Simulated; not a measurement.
**BeCo (Pm-3m): spiral energies by the generalised Bloch theorem**

```
CELL_PARAMETERS angstrom
2.60600 0.00000 0.00000
0.00000 2.60600 0.00000
0.00000 0.00000 2.60600
ATOMIC_POSITIONS crystal
Be 0.00000 0.00000 0.00000
Co 0.50000 0.50000 0.50000
```

Geometry: a structure as deposited in COD; nothing is relaxed.

Settings: PBE, 12×12×12 k mesh, Fermi–Dirac smearing of 0.05 eV. PAW means the program on its default frozen-core files; LAPW is all-electron LAPW. Site moments are integrated in spheres about the atoms, whose radii differ between the methods. Start moments of the first PAW run (μB): Co2 0.4.

Flat spirals without spin–orbit coupling: moments start in the xy plane and turn about z by q·R from cell to cell, and their directions inside a cell are free. q runs from Γ to M = (0.500, 0.500, 0.000) in reciprocal cell vectors. Energies count from each method's run at q = 0. Each q is a vector of the k mesh, and the mesh is shifted by q/2 where needed, so that both spin components are sampled on the same points as at q = 0. In the program a GGA is taken by the program's default for non-collinear spins.

Q: Where along the line is the energy lowest?

A: q = 0 is the lowest point, but the next lies within 2.0 meV per cell, which this mesh may not resolve.
```json
{"fraction of Γ–M": "0.000", "|q| (1/Å)": "0.000", "ΔF PAW (meV/cell)": "0.0", "ΔF LAPW (meV/cell)": "0.0", "largest moment, PAW (μB)": "0.36"}
{"fraction of Γ–M": "0.167", "|q| (1/Å)": "0.284", "ΔF PAW (meV/cell)": "+0.3", "ΔF LAPW (meV/cell)": "+0.4", "largest moment, PAW (μB)": "0.37"}
{"fraction of Γ–M": "0.333", "|q| (1/Å)": "0.568", "ΔF PAW (meV/cell)": "+3.8", "ΔF LAPW (meV/cell)": "–", "largest moment, PAW (μB)": "0.29"}
{"fraction of Γ–M": "0.500", "|q| (1/Å)": "0.852", "ΔF PAW (meV/cell)": "+5.8", "ΔF LAPW (meV/cell)": "+6.0", "largest moment, PAW (μB)": "0.00"}
{"fraction of Γ–M": "0.667", "|q| (1/Å)": "1.137", "ΔF PAW (meV/cell)": "+5.8", "ΔF LAPW (meV/cell)": "–", "largest moment, PAW (μB)": "0.00"}
{"fraction of Γ–M": "0.833", "|q| (1/Å)": "1.421", "ΔF PAW (meV/cell)": "+5.8", "ΔF LAPW (meV/cell)": "–", "largest moment, PAW (μB)": "0.00"}
{"fraction of Γ–M": "1.000", "|q| (1/Å)": "1.705", "ΔF PAW (meV/cell)": "+5.8", "ΔF LAPW (meV/cell)": "–", "largest moment, PAW (μB)": "0.00"}
```

Q: A further pair of PAW runs: spiral at 0.833 of the way from Γ to M, locally collinear functional, against the same at q = 0. What is the energy difference?

A: +5.7 meV/cell, with a largest moment of 0.00 μB.

The runs typed with the search for lower states off end where their start leads. A run ended with its magnetisation residual over the threshold. These are results for the start and cell typed. The real compound can order otherwise, in a larger cell, or not at all, since semilocal functionals without spin fluctuations often overstate magnetism; near a collapse of the moment, mesh and smearing move it by tens of per cent.

Timing: 12 timed runs behind this (inputs of 2 atoms) took 11 s to 9.8 min of wall time each (median 62 s), on 2 threads of Arm Neoverse V1. Launch command: `dft run input.yaml --threads 2 --pin off --max-ram 5120MiB --backend cpu --events-out ev --progress --plain --runs-dir out`. The hosts were shared, and the program was a development build.
